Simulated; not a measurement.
**¹⁴N nuclear quadrupole resonance in SrN₂O₆**

Cell: a COD entry, ions relaxed with PBE at fixed cell.

```cif
data_SrN2O6
_symmetry_space_group_name_H-M 'Pa-3'
_symmetry_Int_Tables_number 205
_cell_length_a 7.8100
_cell_length_b 7.8100
_cell_length_c 7.8100
_cell_angle_alpha 90.000
_cell_angle_beta 90.000
_cell_angle_gamma 90.000
loop_
_atom_site_label
_atom_site_type_symbol
_atom_site_symmetry_multiplicity
_atom_site_Wyckoff_symbol
_atom_site_fract_x
_atom_site_fract_y
_atom_site_fract_z
Sr Sr 4 a 0.0000 0.0000 0.0000
N N 8 c 0.3438 0.3438 0.3438
O O 24 d 0.2723 0.2833 0.4753
```

One atom of each set is listed.

Computed with an electronic-structure code: DFT, PBE, plane waves and PAW, scalar-relativistic, 420 eV cutoff, Γ-centred 3×3×3 k-points, Fermi–Dirac smearing 0.02 eV.

¹⁴N: I = 1, Q = 20.44 mb (year-2017 value). Static lattice, zero field.

**Question.** The simulated lines lie at 0.472 MHz. What are |C_Q|, η and |V_zz| at N?

**Answer.** For I = 1 the lines are ν± = (3/4)|C_Q|(1 ± η/3) and ν₀ = |C_Q|η/2. Here |C_Q| = 0.630 MHz, η = 0.00 and |V_zz| = 1.27 × 10²¹ V/m². The calculation gives V_zz negative; the lines don't show the sign. The site has 3 O at 1.26 Å.

An axis of threefold or higher order runs through N, so V_zz lies along it and η is zero.

Time and hardware: the run behind this (36 atoms in its input) took 56 s of wall time on one thread of Intel Xeon 6975P-C (Granite Rapids). The command was `dft run input.yaml --threads 1 --pin off --max-ram 3072MiB --backend cpu --events-out ev --progress --plain --runs-dir out`. The host was shared, and the program was a development build.
